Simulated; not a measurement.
# SnS2, space group I-42d: a comparison of functionals at one structure

With the DFT code, driven from Python.

Input file `sns2.cif`:
```cif
data_SnS2
_cell_length_a 6.456065
_cell_length_b 6.456065
_cell_length_c 6.456065
_cell_angle_alpha 125.35651
_cell_angle_beta 125.35651
_cell_angle_gamma 80.94836
_symmetry_space_group_name_H-M 'P 1'
_symmetry_Int_Tables_number 1
loop_
_symmetry_equiv_pos_as_xyz
'x, y, z'
loop_
_atom_site_label
_atom_site_type_symbol
_atom_site_fract_x
_atom_site_fract_y
_atom_site_fract_z
Sn1 Sn    0.750000    0.250000    0.500000
Sn2 Sn    0.000000    0.000000    0.000000
S3 S    0.875000    0.880262    0.505262
S4 S    0.119738    0.625000    0.994738
S5 S    0.375000    0.369738    0.494738
S6 S    0.630262    0.125000    0.005262
```

Run as a notebook:

```python
import warnings

import dft
from ase.io import read
```

```python
warnings.simplefilter("ignore", dft.DeckWarning)
```

```python
atoms = read("sns2.cif")
structure = dft.Crystal.from_ase(atoms)
```

```python
[site.symbol for site in structure.resolved().sites]
```

    ['Sn', 'Sn', 'S', 'S', 'S', 'S']

```python
calculation = (
    structure.calculation()
    .kpoints(spacing=0.36)
    .basis(39 * dft.Ry)
    .occupations("Fixed")
    .scf(tolerance=1e-06)
    .accuracy("medium")
    .band_table()
)
```

```python
rows = []
for value in ["lda", "pbesol", "blyp"]:
    r = calculation.functional(value).run(threads=1).report
    rows.append((value, r["free_energy_ev"] / len(r["lattice"]["sites"]), r["n_iterations"], r["gap_by_band_count_ev"], r["n_kpoints"]))
```

```python
print("  functional   F/atom (eV)    iterations  gap by band count (eV)      k-points")
for row in rows:
    print(f"{str(row[0]):>12s}  {row[1]:12.5f}  {row[2]:12d}  {row[3]:22.3f}  {row[4]:12d}")
```

      functional   F/atom (eV)    iterations  gap by band count (eV)      k-points
             lda   -2539.78127             6                   1.714            18
          pbesol   -2573.48862             6                   1.847            18
            blyp   -2618.24355             6                   1.865            18

Caveats:
- Along an axis with an odd division the mesh misses the point at one half; a gap read on a finite mesh is an upper bound on this functional's gap.
- Semilocal gaps usually lie well under measured ones.
- The structure comes from a database of computed cells and needn't be a stable or known phase.
- Levels are Kohn-Sham eigenvalues on this mesh, without spin-orbit coupling.
- Total energies of different functionals can't be compared; pressures, moments and gaps at this one structure can.
- Timing: 43 s on 1 thread of Intel(R) Xeon(R) Processor @ 2.30GHz, on a shared host, peak memory 0.7 GiB.
